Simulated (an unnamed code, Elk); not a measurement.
## Deep levels in SnSb

```
CELL_PARAMETERS angstrom
0.00000 3.06500 3.06500
3.06500 0.00000 3.06500
3.06500 3.06500 0.00000
ATOMIC_POSITIONS crystal
Sn 0.00000 0.00000 0.00000
Sb 0.50000 0.50000 0.50000
```

Atom numbers follow the list: Sn1, Sb2.

The cell is COD entry 9008724, as deposited and not checked against the literature; nothing was relaxed.

Level of theory: DFT, PBE, all-electron APW+lo, Dirac cores, scalar-relativistic bands (Elk 11.2.3 with local patches).

Settings: a Γ-centred 8×8×8 k mesh, Fermi–Dirac smearing of 0.0816 eV, R·Kmax = 8 on the mean sphere radius, lmax = 10, no spin polarisation; the unnamed code's LAPW agrees with Elk's plain run of this crystal in finding no gap (where the two part, Elk's levels and gaps are left out).

Levels are Kohn–Sham eigenvalues in eV below the Fermi level. Cores are solved by the Dirac equation on point nuclei, without Breit or QED terms; the bands are scalar-relativistic. These are initial-state values: measured binding energies are usually larger (except deep s levels of the heaviest atoms), while splittings and shifts carry over better.

Sn1 (sphere radius 2.60 bohr, 48.08 e inside): 1s 28991.4, 2s 4371.8, 2p1/2 4083.2, 2p3/2 3852.6, 3s 840.12, 3p1/2 722.93, 3p3/2 680.81, 3d3/2 473.77, 3d5/2 465.08, 4s 129.35
Sb2 (sphere radius 2.60 bohr, 49.00 e inside): 1s 30280.5, 2s 4602.4, 2p1/2 4305.3, 2p3/2 4053.4, 3s 898.53, 3p1/2 777.11, 3p3/2 730.64, 3d3/2 516.34, 3d5/2 506.69, 4s 143.95, 4p1/2 102.90, 4p3/2 94.32

Problem. What are the spin–orbit splittings of the core shells of Sb2?

Solution. 2p 251.9 eV, 3p 46.5 eV, 3d 9.7 eV, 4p 8.6 eV.

Shifts from these values (positive: deeper below the Fermi level) under changes of the run:

| change | Sn1 1s (eV) | Sn1 4s (eV) | Sb2 1s (eV) | Sb2 4p3/2 (eV) |
| --- | --- | --- | --- | --- |
| volume scaled by 1.03 | -0.01 | -0.02 | -0.02 | -0.03 |
| functional LDA | -34.28 | -0.49 | -35.14 | ? |
| functional AM05 | ? | -0.31 | -32.61 | -0.23 |
| volume scaled by 0.97 | +0.01 | +0.02 | +0.02 | +0.04 |

Problem. Fill in "Sn1 1s (eV)" for the row "functional AM05".

Solution. -31.81.

Problem. Give the missing entry: row "functional LDA", column "Sb2 4p3/2 (eV)".

Solution. -0.41.

Wall times with 2 atoms in the input: unnamed code, 20 s, on one thread of Arm Neoverse N1 or Intel Xeon Platinum 8488C (Sapphire Rapids), where recorded. Time covers all that its run computed. Some hosts were shared, and the unnamed code was a development build.
